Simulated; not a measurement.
The system is HfPd.

```
CELL_PARAMETERS angstrom
3.30558 0.00000 0.00000
0.00000 3.30558 0.00000
0.00000 0.00000 3.30558
ATOMIC_POSITIONS crystal
Hf 0.00000 0.00000 0.00000
Pd 0.50000 0.50000 0.50000
```

The cell comes from a database or a generator and needn't be the stable form of this composition.

Base run:

```yaml
Program: an electronic-structure code
Functional: r2SCAN
Potentials_or_basis: built-in PAW
Cutoff: "500 eV (not typed: the program's choice for these potentials)"
k_mesh: 8 × 8 × 8
Occupations: fermi-dirac, width 0.05 eV
Spin: no spin polarisation
```

Its results: band gap on the k mesh none (metal or under the smearing width); pressure 0.9 GPa.

Question: The run is repeated on the same cell with these changes: functional from r2SCAN to PBEsol; cutoff from 500 eV (not typed: the program's choice for these potentials) to 420 eV (not typed: the program's choice for these potentials). What comes out?

Answer: Band gap on the k mesh none (metal or under the smearing width); pressure -2.6 GPa.

Caveats: spin-orbit coupling is left out, which moves the levels of the heavy elements; the PAW data sets come from PBE, with cores solved anew for the run's functional, which leaves a small shift of forces and pressure.

Wall times with 2 atoms in the input: PBEsol band structure, 0.99 s; r2SCAN band structure, 2.2 s. They ran on 2 threads of AMD EPYC 9R45 (Zen 5). Launch command: `dft run input.yaml --threads 2 --pin off --max-ram 5632MiB --backend cpu --events-out ev --progress --plain --runs-dir out`. Each time covers all that its run computed. The hosts were shared, and the program was a development build.
